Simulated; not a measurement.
K2HgO2: what changed settings do

All trials start from this input:

```yaml
crystal:
  lattice:
    - [-1.964, 1.964, 6.94]
    - [1.964, -1.964, 6.94]
    - [1.964, 1.964, -6.94]
  atoms:
    - { symbol: K, position: [0.331, 0.331, 0.0] }
    - { symbol: K, position: [0.669, 0.669, 0.0] }
    - { symbol: Hg, position: [0.0, 0.0, 0.0] }
    - { symbol: O, position: [0.141, 0.141, 0.0] }
    - { symbol: O, position: [0.859, 0.859, 0.0] }
basis:
  ecutwfc: 420
kpoints:
  mp_grid: { grid: [6, 6, 6] }
hamiltonian:
  xc: pbe
scf:
  occupations: { method: gaussian, width: 0.1 }
output:
  forces: true
  stress: true
  eigenvalues: true
```

Command:

```bash
dft run input.yaml --threads 1 --pin off --max-ram 1331MiB --backend cpu --events-out ev --progress --plain --runs-dir out
```

The run converges in 6 SCF iterations on 30 irreducible k-points: pressure 2.19 GPa, largest force 0.454 eV/Å, gap on the sampled k-points 2.27 eV.

Settings here are deliberately varied, not converged. Each trial's input is given as a difference from the reference's; energies are extrapolated to zero smearing where there is one, and pressure is positive in compression.

Trial 1:

```diff
 kpoints:
-  mp_grid: { grid: [6, 6, 6] }
+  mp_grid: { grid: [4, 4, 4] }
 hamiltonian:
+  dispersion: d3bj
 scf:
+  eigensolver: { kind: davidson }
+  max_iter: 68
```

What happens?

The run converges in 6 SCF iterations on 13 irreducible k-points: pressure 0.68 GPa, largest force 0.451 eV/Å, gap on the sampled k-points 2.27 eV.

Trial 2:

```diff
 kpoints:
-  mp_grid: { grid: [6, 6, 6] }
+  mp_grid: { kspacing: 0.46 }
```

What does the program give?

The run converges in 6 SCF iterations on 18 irreducible k-points: energy 0.02 meV per atom below the reference, pressure 2.19 GPa, largest force 0.454 eV/Å, gap on the sampled k-points 2.37 eV.

Trial 3 (origin moved):

```diff
 crystal:
   atoms:
-    - { symbol: K, position: [0.331, 0.331, 0.0] }
-    - { symbol: K, position: [0.669, 0.669, 0.0] }
-    - { symbol: Hg, position: [0.0, 0.0, 0.0] }
-    - { symbol: O, position: [0.141, 0.141, 0.0] }
-    - { symbol: O, position: [0.859, 0.859, 0.0] }
+    - { symbol: K, position: [0.861, 0.852, 0.159] }
+    - { symbol: K, position: [1.199, 1.19, 0.159] }
+    - { symbol: Hg, position: [0.53, 0.521, 0.159] }
+    - { symbol: O, position: [0.671, 0.662, 0.159] }
+    - { symbol: O, position: [1.389, 1.38, 0.159] }
 basis:
-  ecutwfc: 420
+  ecutrho_ratio: 5
 kpoints:
-  mp_grid: { grid: [6, 6, 6] }
+  mp_grid: { kspacing: 1.2 }
 scf:
+  max_iter: 300
 output:
+  dos: { projected: true }
```

What happens?

The run converges in 7 SCF iterations on 4 irreducible k-points: energy 24.9 meV per atom above the reference, pressure 2.64 GPa, largest force 0.421 eV/Å, gap on the sampled k-points 2.29 eV.

Trial 4 (volume scaled):

```diff
 crystal:
   lattice:
-    - [-1.964, 1.964, 6.94]
-    - [1.964, -1.964, 6.94]
-    - [1.964, 1.964, -6.94]
+    - [-1.9594065987, 1.9594065987, 6.9237687346]
+    - [1.9594065987, -1.9594065987, 6.9237687346]
+    - [1.9594065987, 1.9594065987, -6.9237687346]
 basis:
-  ecutwfc: 420
+  ecutwfc: "47 Ry"
+  ecutrho_ratio: 3
 kpoints:
-  mp_grid: { grid: [6, 6, 6] }
+  mp_grid: { grid: [4, 4, 4] }
 scf:
-  occupations: { method: gaussian, width: 0.1 }
+  occupations: { method: fixed }
+  n_extra_bands: 0
+  max_iter: 80
```

How does this run end?

The run converges in 6 SCF iterations on 13 irreducible k-points: energy 0.59 meV per atom below the reference, pressure 2.58 GPa, largest force 0.535 eV/Å, gap on the sampled k-points 2.26 eV.

Trial 5:

```diff
-basis:
-  ecutwfc: 420
+basis: {}
 kpoints:
-  mp_grid: { grid: [6, 6, 6] }
+  mp_grid: { grid: [1, 7, 3] }
```

What happens?

The run converges in 6 SCF iterations on 11 irreducible k-points: energy 4.13 meV per atom above the reference, pressure 2.16 GPa, largest force 0.476 eV/Å, gap on the sampled k-points 2.37 eV. It warns that the mesh lowers the symmetry.

Trial 6:

```diff
 basis:
-  ecutwfc: 420
+  ecutwfc: "14 Ha"
 hamiltonian:
-  xc: pbe
+  xc: lda
```

What happens?

The run converges in 7 SCF iterations on 30 irreducible k-points: pressure -2.97 GPa, largest force 0.079 eV/Å, gap on the sampled k-points 2.16 eV. It warns that the cutoff lies under the recommended one, 420 eV for these potentials.

Trial 7:

```diff
 kpoints:
-  mp_grid: { grid: [6, 6, 6] }
+  mp_grid: { kspacing: 1.0 }
 hamiltonian:
+  hubbard: { sites: [{ species: Hg, l: d, u: 4.1, j: 0.97 }] }
 scf:
-  occupations: { method: gaussian, width: 0.1 }
+  occupations: { method: tetrahedron_uncorrected }
+  max_iter: 60
```

What happens?

The run converges in 10 SCF iterations on 6 irreducible k-points: pressure 2.81 GPa, largest force 0.807 eV/Å, gap on the sampled k-points 2.31 eV. It warns that the printed bands weren't solved further after the SCF. Under a U the state reached may not be the lowest.

Trial 8:

```diff
 kpoints:
-  mp_grid: { grid: [6, 6, 6] }
+  mp_grid: { grid: [2, 2, 2], shift: [0, 0, 0.5] }
 hamiltonian:
-  xc: pbe
+  xc: pbesol
+  dispersion: d3bj
 scf:
+  lower_state_search: standard
+  mixing: { beta: 0.6 }
+  initial_density: { chi_scale: 0, normalization: atom }
+  max_iter: 79
```

How does this run end?

The run converges in 10 SCF iterations on 3 irreducible k-points: pressure -2.27 GPa, largest force 0.128 eV/Å, gap on the sampled k-points 2.82 eV. It warns that the mesh lowers the symmetry.

Trial 9:

```diff
 kpoints:
-  mp_grid: { grid: [6, 6, 6] }
+  mp_grid: { kspacing: 0.41 }
 hamiltonian:
-  xc: pbe
+  xc: revpbe
```

How does this run end?

The run converges in 7 SCF iterations on 30 irreducible k-points: pressure 4.09 GPa, largest force 0.524 eV/Å, gap on the sampled k-points 2.37 eV. Forces of revPBE on these PAW sets can be off by 10 %.

Trial 10 (atoms moved):

```diff
 crystal:
   atoms:
-    - { symbol: K, position: [0.331, 0.331, 0.0] }
-    - { symbol: K, position: [0.669, 0.669, 0.0] }
-    - { symbol: Hg, position: [0.0, 0.0, 0.0] }
-    - { symbol: O, position: [0.141, 0.141, 0.0] }
-    - { symbol: O, position: [0.859, 0.859, 0.0] }
+    - { symbol: K, position: [0.3205911409, 0.3321663, -0.0123299453] }
+    - { symbol: K, position: [0.6650845479, 0.6639924221, -0.0096257055] }
+    - { symbol: Hg, position: [0.0054466969, -0.0089580037, -0.0077960309] }
+    - { symbol: O, position: [0.1386465046, 0.1496922998, 0.0017495718] }
+    - { symbol: O, position: [0.8661283963, 0.8514691452, -0.0030638347] }
 basis:
-  ecutwfc: 420
+  ecutwfc: 170
 kpoints:
-  mp_grid: { grid: [6, 6, 6] }
+  mp_grid: { grid: [1, 3, 3] }
```

How does this run end?

The run converges in 10 SCF iterations on 5 irreducible k-points: energy 12.31 eV per atom above the reference, pressure 12.63 GPa (unreliable at so low a cutoff), largest force 5.984 eV/Å (unreliable too), gap on the sampled k-points 2.13 eV. It warns that the cutoff lies under the recommended one, 420 eV for these potentials.

Wall times with 5 atoms in the input: PBEsol+D3(BJ) single point, 5.6 s; PBE single point (6 runs), 5.3 to 13 s each; PBE+U single point, 11 s; PBE+D3(BJ) single point, 13 s; revPBE single point, 21 s; LDA single point, 22 s. They ran on one thread (processor not recorded). Each time covers all that its run computed. The program was a development build.
